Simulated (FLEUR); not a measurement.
# NdH2 (Fm-3m) in FLEUR: single point with PBE

Aim: the single point of NdH2 with PBE.

Program: FLEUR MaX-R8.1 (later development tree). These are calculated values, not measurements. Logs are shortened: lines on timing, memory, paths and dates and some standing lists are left out, and cuts for length are marked.

### 1 Starting point

The structure is cubic, space group Fm-3m (No. 225). Conventional cell: a = 5.470 Å, b = 5.470 Å, c = 5.470 Å, α = 90.00°, β = 90.00°, γ = 90.00°. Nd (site symmetry m-3m) has 8 H at 2.37 Å as nearest neighbours. H (site symmetry -43m) is surrounded by 4 Nd at 2.37 Å.

### 2 Single point, PBE, collinear spin, ferromagnetic start

File inp.xml:

```xml
<?xml version="1.0" encoding="UTF-8" standalone="no"?>
<fleurInput fleurInputVersion="0.39">
   <comment>
      NdH2                                                                                                
   </comment>
   <calculationSetup>
      <cutoffs Kmax="4.1" Gmax="15.7" GmaxXC="15.7" numbands="0"/>
      <scfLoop itmax="60" minDistance="0.00001" maxIterBroyd="15" imix="Anderson" alpha="0.05" precondParam="0.0" spinf="2.0" sdNocoIR="T"/>
      <coreElectrons ctail="T" frcor="F" kcrel="0" coretail_lmax="0"/>
      <xcFunctional name="pbe" relativisticCorrections="F"/>
      <magnetism jspins="2"/>
      <soc l_soc="F" theta="0.0" phi="0.0" spav="F"/>
      <expertModes spex="0" secvar="F"/>
      <geometryOptimization l_f="T" forcealpha="1.0" forcemix="BFGS" epsdisp="0.0005" epsforce="0.0002"/>
      <ldaU l_linMix="F" mixParam="0.05" spinf="1.0"/>
   </calculationSetup>
   <cell>
      <bzIntegration valenceElectrons="16.0" mode="hist" fermiSmearingEnergy="0.00183747">
         <kPointListSelection listName="default-1"/>
         <!-- k-points included here -->
         <xi:include xmlns:xi="http://www.w3.org/2001/XInclude" href="kpts.xml"> </xi:include>
      </bzIntegration>
      <!-- symmetry operations included here -->
      <xi:include xmlns:xi="http://www.w3.org/2001/XInclude" href="sym.xml"> </xi:include>
      <bulkLattice scale="1.0">
         <bravaisMatrix>
            <row-1>    0.0000000000000000     5.1684009507809998     5.1684009507809998</row-1>
            <row-2>    5.1684009507809998     0.0000000000000000     5.1684009507809998</row-2>
            <row-3>    5.1684009507809998     5.1684009507809998     0.0000000000000000</row-3>
         </bravaisMatrix>
      </bulkLattice>
   </cell>
   <atomSpecies>
      <species name="Neodymium 4.501" element="Nd" atomicNumber="60">
         <mtSphere radius="2.66" gridPoints="879" logIncrement="0.015"/>
         <atomicCutoffs lmax="10" lnonsphr="10"/>
         <electronConfig flipSpins="F">
            <coreConfig>(1s1/2) (2s1/2) (2p1/2) (2p3/2) (3s1/2) (3p1/2) (3p3/2) (4s1/2) (3d3/2) (3d5/2) (4p1/2) (4p3/2) (4d3/2) (4d5/2)</coreConfig>
            <valenceConfig>(5s1/2) (5p1/2) (5p3/2) (6s1/2) (4f5/2) (4f7/2)</valenceConfig>
            <stateOccupation state="(4f5/2)" spinUp="1.7142857142857" spinDown="0.0"/>
            <stateOccupation state="(4f7/2)" spinUp="2.2857142857143" spinDown="0.0"/>
         </electronConfig>
         <energyParameters s="6" p="5" d="5" f="4"/>
         <lo type="SCLO" l="0" n="5" eDeriv="0"/>
         <lo type="HELO" l="1" n="6" eDeriv="0"/>
         <lo type="HELO" l="1" n="6" eDeriv="1"/>
         <lo type="SCLO" l="2" n="5" eDeriv="2"/>
         <lo type="SCLO" l="3" n="4" eDeriv="2"/>
      </species>
      <species name="Hydrogen (H)" element="H" atomicNumber="1">
         <mtSphere radius="1.34" gridPoints="457" logIncrement="0.018"/>
         <atomicCutoffs lmax="8" lnonsphr="8"/>
         <electronConfig flipSpins="F">
            <coreConfig></coreConfig>
            <valenceConfig>(1s1/2)</valenceConfig>
            <stateOccupation state="(1s1/2)" spinUp="0.500000" spinDown="0.500000"/>
         </electronConfig>
         <energyParameters s="1" p="2" d="3" f="4"/>
         <lo type="SCLO" l="0" n="1" eDeriv="2"/>
         <lo type="SCLO" l="1" n="2" eDeriv="2"/>
      </species>
   </atomSpecies>
   <atomGroups>
      <atomGroup species="Neodymium 4.501">
         <relPos label="                   1">.0000000000 .0000000000 .0000000000</relPos>
         <force calculate="T" relaxXYZ="TTT"/>
      </atomGroup>
      <atomGroup species="Hydrogen (H)">
         <relPos label="                   2">-1.000/4.000 -1.000/4.000 -1.000/4.000</relPos>
         <relPos label="                   3">1.000/4.000 1.000/4.000 1.000/4.000</relPos>
         <force calculate="T" relaxXYZ="TTT"/>
      </atomGroup>
   </atomGroups>
   <output dos="F" band="F" slice="F">
      <checks vchk="F" cdinf="F"/>
      <bandDOS minEnergy="-.5*Htr" maxEnergy="0.5*Htr" sigma="0.015" storeEVData="T"/>
      <vacuumDOS vacdos="F" integ="F" star="F" nstars="0" locx1="0.0" locy1="0.0" locx2="0.0" locy2="0.0" nstm="0" tworkf="0.0"/>
      <unfoldingBand unfoldBand="F" supercellX="1" supercellY="1" supercellZ="1"/>
      <plotting iplot="0" polar="F">
         <plot TwoD="T" vec1="  1.0  0.0  0.0" vec2="  0.0  1.0  0.0" vec3="  0.0  0.0  1.0" zero="  0.0  0.0  0.0" file="plot"/>
      </plotting>
      <chargeDensitySlicing numkpt="0" minEigenval="0.0" maxEigenval="0.0" nnne="0" pallst="F"/>
      <specialOutput eonly="F"/>
      <moessbauerParams electricFieldGradient="T" isomerShift="T" coreHyperfine="T" valenceHyperfine="T"/>
      <magneticCircularDichroism mcd="F" energyLo="-10.0" energyUp="0.0"/>
   </output>
  <!-- We include the file relax.xml here to enable relaxations (see documentation) -->
  <xi:include xmlns:xi="http://www.w3.org/2001/XInclude" href="relax.xml"> <xi:fallback/> </xi:include>
</fleurInput>
```

File crystal.txt:

```
NdH2
&input cartesian=F /
0.0000000000  2.7350000000  2.7350000000
2.7350000000  0.0000000000  2.7350000000
2.7350000000  2.7350000000  0.0000000000
1.8897261246
1.0 1.0 1.0

3
60 0.0000000000  0.0000000000  0.0000000000 : 4.501
1 0.7500000000  0.7500000000  0.7500000000
1 0.2500000000  0.2500000000  0.2500000000

&kpt div1=8 div2=8 div3=8 gamma=T /
```

Potentials or basis: all-electron, FLAPW.

On the command line:

```bash
$ inpgen -f crystal.txt -profile fastHighL
$ # inp.xml edited to the form shown
$ fleur_MPI
```

Log:

```text
Welcome to FLEUR        (www.flapw.de)
      MaX-Release 8.1          (www.max-centre.eu)

 ========== k-point set info ==========
 Selected k-point list: default-1
 k-point list type: mesh
 8 x 8 x 8
 Number of k points: 29

 ------------Calculation Setup---------------------------
 Number of MPI-tasks      :            1
 Number of PE/node        :            1
 Number of OMP-threads    :            1
 Most efficient MPI parallelization for:
           1          29
 Additional eigenvalue parallelization possible
 Number of basis functions:          437
 Approximate size of matrices (H+S) per k-point:         0.003 GB
 --------------------------------------------------------
Nuclear radius smaller than smallest radial mesh point for atom type 2 -- skipping its core isomer shift
Nuclear radius smaller than smallest radial mesh point for atom type 2 -- skipping its isomer shift
 Iteration:     1   Distance:      66.93636782 me/bohr^3
Nuclear radius smaller than smallest radial mesh point for atom type 2 -- skipping its core isomer shift
Nuclear radius smaller than smallest radial mesh point for atom type 2 -- skipping its isomer shift
 Iteration:     2   Distance:      36.15270563 me/bohr^3
Nuclear radius smaller than smallest radial mesh point for atom type 2 -- skipping its core isomer shift
Nuclear radius smaller than smallest radial mesh point for atom type 2 -- skipping its isomer shift
 Iteration:     3   Distance:      16.24796472 me/bohr^3
Nuclear radius smaller than smallest radial mesh point for atom type 2 -- skipping its core isomer shift
Nuclear radius smaller than smallest radial mesh point for atom type 2 -- skipping its isomer shift
 Iteration:     4   Distance:      16.80322615 me/bohr^3
Nuclear radius smaller than smallest radial mesh point for atom type 2 -- skipping its core isomer shift
Nuclear radius smaller than smallest radial mesh point for atom type 2 -- skipping its isomer shift
 Iteration:     5   Distance:      16.71267796 me/bohr^3
Nuclear radius smaller than smallest radial mesh point for atom type 2 -- skipping its core isomer shift
Nuclear radius smaller than smallest radial mesh point for atom type 2 -- skipping its isomer shift
 Iteration:     6   Distance:      15.57371592 me/bohr^3
Nuclear radius smaller than smallest radial mesh point for atom type 2 -- skipping its core isomer shift
Nuclear radius smaller than smallest radial mesh point for atom type 2 -- skipping its isomer shift
 Iteration:     7   Distance:      10.82111581 me/bohr^3
Nuclear radius smaller than smallest radial mesh point for atom type 2 -- skipping its core isomer shift
Nuclear radius smaller than smallest radial mesh point for atom type 2 -- skipping its isomer shift
 Iteration:     8   Distance:       5.42034027 me/bohr^3
Nuclear radius smaller than smallest radial mesh point for atom type 2 -- skipping its core isomer shift
Nuclear radius smaller than smallest radial mesh point for atom type 2 -- skipping its isomer shift
 Iteration:     9   Distance:       4.90824566 me/bohr^3
Nuclear radius smaller than smallest radial mesh point for atom type 2 -- skipping its core isomer shift
Nuclear radius smaller than smallest radial mesh point for atom type 2 -- skipping its isomer shift
 Iteration:    10   Distance:       1.65957408 me/bohr^3
Nuclear radius smaller than smallest radial mesh point for atom type 2 -- skipping its core isomer shift
Nuclear radius smaller than smallest radial mesh point for atom type 2 -- skipping its isomer shift
 Iteration:    11   Distance:       2.32603423 me/bohr^3
Nuclear radius smaller than smallest radial mesh point for atom type 2 -- skipping its core isomer shift
Nuclear radius smaller than smallest radial mesh point for atom type 2 -- skipping its isomer shift
 Iteration:    12   Distance:       0.69660662 me/bohr^3
Nuclear radius smaller than smallest radial mesh point for atom type 2 -- skipping its core isomer shift
Nuclear radius smaller than smallest radial mesh point for atom type 2 -- skipping its isomer shift
 Iteration:    13   Distance:       0.54298995 me/bohr^3
Nuclear radius smaller than smallest radial mesh point for atom type 2 -- skipping its core isomer shift
Nuclear radius smaller than smallest radial mesh point for atom type 2 -- skipping its isomer shift
 Iteration:    14   Distance:       0.41123574 me/bohr^3
Nuclear radius smaller than smallest radial mesh point for atom type 2 -- skipping its core isomer shift
Nuclear radius smaller than smallest radial mesh point for atom type 2 -- skipping its isomer shift
 Iteration:    15   Distance:       0.18510247 me/bohr^3
Nuclear radius smaller than smallest radial mesh point for atom type 2 -- skipping its core isomer shift
Nuclear radius smaller than smallest radial mesh point for atom type 2 -- skipping its isomer shift
 Iteration:    16   Distance:       0.17341231 me/bohr^3
Nuclear radius smaller than smallest radial mesh point for atom type 2 -- skipping its core isomer shift
Nuclear radius smaller than smallest radial mesh point for atom type 2 -- skipping its isomer shift
 Iteration:    17   Distance:       0.08489565 me/bohr^3
Nuclear radius smaller than smallest radial mesh point for atom type 2 -- skipping its core isomer shift
Nuclear radius smaller than smallest radial mesh point for atom type 2 -- skipping its isomer shift
 Iteration:    18   Distance:       0.00266489 me/bohr^3
Nuclear radius smaller than smallest radial mesh point for atom type 2 -- skipping its core isomer shift
Nuclear radius smaller than smallest radial mesh point for atom type 2 -- skipping its isomer shift
 Iteration:    19   Distance:       0.00284358 me/bohr^3
Nuclear radius smaller than smallest radial mesh point for atom type 2 -- skipping its core isomer shift
Nuclear radius smaller than smallest radial mesh point for atom type 2 -- skipping its isomer shift
 Iteration:    20   Distance:       0.00086263 me/bohr^3
Nuclear radius smaller than smallest radial mesh point for atom type 2 -- skipping its core isomer shift
Nuclear radius smaller than smallest radial mesh point for atom type 2 -- skipping its isomer shift
 Iteration:    21   Distance:       0.00056257 me/bohr^3
Nuclear radius smaller than smallest radial mesh point for atom type 2 -- skipping its core isomer shift
Nuclear radius smaller than smallest radial mesh point for atom type 2 -- skipping its isomer shift
 Iteration:    22   Distance:       0.00025575 me/bohr^3
Nuclear radius smaller than smallest radial mesh point for atom type 2 -- skipping its core isomer shift
Nuclear radius smaller than smallest radial mesh point for atom type 2 -- skipping its isomer shift
 Iteration:    23   Distance:       0.00014607 me/bohr^3
Nuclear radius smaller than smallest radial mesh point for atom type 2 -- skipping its core isomer shift
Nuclear radius smaller than smallest radial mesh point for atom type 2 -- skipping its isomer shift
 Iteration:    24   Distance:       0.00015075 me/bohr^3
Nuclear radius smaller than smallest radial mesh point for atom type 2 -- skipping its core isomer shift
Nuclear radius smaller than smallest radial mesh point for atom type 2 -- skipping its isomer shift
 Iteration:    25   Distance:       0.00005589 me/bohr^3
Nuclear radius smaller than smallest radial mesh point for atom type 2 -- skipping its core isomer shift
Nuclear radius smaller than smallest radial mesh point for atom type 2 -- skipping its isomer shift
 Iteration:    26   Distance:       0.00002816 me/bohr^3
Nuclear radius smaller than smallest radial mesh point for atom type 2 -- skipping its core isomer shift
Nuclear radius smaller than smallest radial mesh point for atom type 2 -- skipping its isomer shift
 Iteration:    27   Distance:       0.00000160 me/bohr^3
Nuclear radius smaller than smallest radial mesh point for atom type 2 -- skipping its core isomer shift
Nuclear radius smaller than smallest radial mesh point for atom type 2 -- skipping its isomer shift

 ********************************************************************
 Run finished successfully
 Stop message:
   Structural relaxation: Done
 ********************************************************************
```

Wall time 2.6 min (1 thread of Intel Xeon 6975P-C (Granite Rapids), shared host); peak memory 0.08 GiB.

Results:

* Free energy: -262081.1992 eV
* Band gap on the k mesh: none (metal or under the smearing width)
* Net moment: 3.78 μB per cell
* Site moments: Nd +3.38; H -0.02 μB
* Valence electrons inside the program's atomic spheres: Nd 11.57; H 0.76 (radii Nd 2.66, H 1.34 bohr)

Core levels (eV from the Fermi level):
| atom | levels |
| --- | --- |
| 1 Nd | 1s1/2 -43361.1, 2s1/2 -7008.5, 2p1/2 -6629.9, 2p3/2 -6109.8, 3s1/2 -1520.0, 3p1/2 -1358.4, 3p3/2 -1254.6, 4s1/2 -301.9, 3d3/2 -973.3, 3d5/2 -950.8, 4p1/2 -240.9, 4p3/2 -218.3, 4d3/2 -118.1, 4d5/2 -114.1 |

Caveat: the magnetic or orbital state may not be the lowest; spin-orbit coupling is left out, which moves the levels of the heavy elements; without U or exact exchange the f levels are misplaced, which can close gaps and shift moments and volumes. The state reached can hang on the start; a lower one may exist.
